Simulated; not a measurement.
CdTe: do the settings matter for the field gradients?

This input was run with an electronic-structure code:

```yaml
crystal:
  lattice:
    - [4.6332671542, 0.0, 0.0]
    - [-2.3166335771, 4.012527058, 0.0]
    - [0.0, 0.0, 7.60243218]
  atoms:
    - { symbol: Cd, position: [0.3333333333, 0.6666666667, 0.00036456] }
    - { symbol: Cd, position: [0.6666666667, 0.3333333333, 0.50036456] }
    - { symbol: Te, position: [0.3333333333, 0.6666666667, 0.37463544] }
    - { symbol: Te, position: [0.6666666667, 0.3333333333, 0.87463544] }
kpoints:
  mp_grid: { grid: [4, 4, 2] }
scf:
  occupations: { method: fermi_dirac, width: 0.02 }
hamiltonian:
  xc: pbe
  pseudopotentials: { kind: paw_fr }
output:
  forces: true
  stress: true
  populations: true
  efg: { contact_densities: true }
magnetization:
  noncollinear: true
  spin_orbit: true
```

It converged. Of its output the block on the nuclei alone is shown, without the SCF iterations, energies, forces and stress (one atom of each set):

```
--- PAW observables at the nuclei: V_zz in 10²¹ V/m², potentials from the cell's mean, atoms counted from 1 ---
  atom   1  Cd V_zz =    +0.358846   η = 0.0000   by run symmetry: allowed
            electrostatic potential = -7708.941204 V   contact ρ = 1038400.477958 e/Å³
  atom   3  Te V_zz =    +2.385506   η = 0.0000   by run symmetry: allowed
            electrostatic potential = -8653.908012 V   contact ρ = 1473126.383052 e/Å³
```

Task: Can these gradients be trusted, and how do they compare with a run on standard settings?

Result: Not as converged values. Against the standard input the change is `kpoints.mp_grid.grid`: [7, 7, 4] → [4, 4, 2]; `hamiltonian.pseudopotentials`: {kind: paw} → {kind: paw_fr}; `magnetization`: not typed → {noncollinear: true, spin_orbit: true}. A site carries the number of its first atom; V_zz in 10²¹ V/m².

```tsv
site	atom	V_zz standard	η standard	V_zz here	η here
Cd	1	0.083	0.00	0.36	0.00
Te	3	0.90	0.00	2.39	0.00
```

The largest change of V_zz is on Te, from 0.90 to 2.39. In per cent, |V_zz| changes by +165 on Te (all sites that start above 0.5). SCF iterations: 7 and 8. In the changed run the k-mesh is coarser than the standard one, so its values aren't converged ones.

On the reference run: Without spin–orbit coupling the gradients at and beside Te can be off by some per cent, at some sites by more. With a gap of 0.7 eV on this mesh, small gradients can still move by 0.1 × 10²¹ V/m² or more as the k-mesh gets denser.

Timing: of two timed runs behind this (inputs of 4 atoms), the shorter took 15 s of wall time and the longer 32 s, on one thread of Arm Neoverse V2. Launch command: `dft run input.yaml --threads 1 --pin off --max-ram 3072MiB --backend cpu --events-out ev --progress --plain --runs-dir out`. The hosts were shared, so the times are rough. The program was a development build.
